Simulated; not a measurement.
**MnIr: the effect of functional**

The system is MnIr.

```
Ir Mn
1.0
     2.67025    0.00000    0.00000
     0.00000    2.67025    0.00000
     0.00000    0.00000    3.56863
Ir Mn
1 1
Direct
  0.00000 0.00000 0.00000
  0.50000 0.50000 0.50000
```

The cell isn't the ideal one: volume scaled by 0.94.

Alike in all runs:

| Property | Result |
| --- | --- |
| Program | unnamed code |
| Task | single point |
| Potentials or basis | built-in PAW |
| k mesh | 10 × 10 × 7 |
| Occupations | fermi-dirac, width 0.05 eV |
| Spin | collinear spin, ferromagnetic start |
| Starting moments | [0.6, 4.0] μB |

```csv
functional,cutoff,pressure (GPa),moment (μB)
LDA,420 eV (not typed: the program's choice for these potentials),-14.8,1.04
PBEsol,420 eV (not typed: the program's choice for these potentials),?,?
r2SCAN,500 eV (not typed: the program's choice for these potentials),22.3,3.08
```

Problem. What does the run with functional PBEsol give?

Solution. Pressure -6.9 GPa; moment 1.19 μB.

Caveats: the PAW data sets come from PBE, with cores solved anew for the run's functional, which leaves a small shift of forces and pressure; the moment fell far below its start of 4 μB, so a state of higher moment may lie lower in energy (some runs); the magnetic or orbital state may not be the lowest (some runs); the starting moments weren't kept (some runs).

Wall time of the runs with 2 atoms in the input: LDA single point, 6.8 s; PBEsol single point, 8.8 s; r2SCAN single point, 18 s. They ran on 2 threads of AMD EPYC (Zen 3). Launch command: `dft run input.yaml --threads 2 --pin off --max-ram 5632MiB --backend cpu --events-out ev --progress --plain --runs-dir out`. This isn't a like-for-like benchmark. The hosts were shared, so the times are rough. The program was a development build.
